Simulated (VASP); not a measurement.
A run of VASP 6.6.1 is set up as follows.

Contents of INCAR:

```
SYSTEM = CsH
ALGO = Fast ; EDIFF = 1E-7
ENCUT = 520 ; GGA = PE
ISIF = 2 ; ISMEAR = 0
LASPH = .TRUE. ; LCHARG = .TRUE.
LELF = .TRUE. ; LREAL = .FALSE.
LVHAR = .TRUE. ; LWAVE = .FALSE.
NBANDS = 12 ; NELM = 100
PREC = Accurate ; SIGMA = 0.02
```

Contents of KPOINTS:

```
k-points
0
G
  6 6 6
  0 0 0
```

The input POSCAR:

```
CsH
1.0
    3.7381359077      0.0000000000      0.0000000000
    0.0000000000      3.7381359077      0.0000000000
    0.0000000000      0.0000000000      3.9231158289
Cs H
1 1
Direct
    0.0000000000      0.0000000000      0.0000000000
    0.5000000000      0.5000000000      0.5000000000
```

Potentials or basis: VASP PAW PBE potentials, release 64 (Cs_sv, H).

The run is started by

```sh
$ cat potpaw_PBE.64/Cs_sv/POTCAR potpaw_PBE.64/H/POTCAR > POTCAR
$ mpirun -np 1 vasp_std > vasp.out
```

(1) Estimate the band gap on the k mesh.

(2) What does it give for the pressure?

Answers

(1) 2.48 eV, direct.

(2) 0.6 GPa.

Caveat: spin-orbit coupling is left out, which moves the levels of the heavy elements.

Run time: the PBE single point behind this (2 atoms in its input) took 18 s of wall time on one MPI rank of Intel Xeon Platinum 8375C (Ice Lake). The host was shared, so the time is rough.
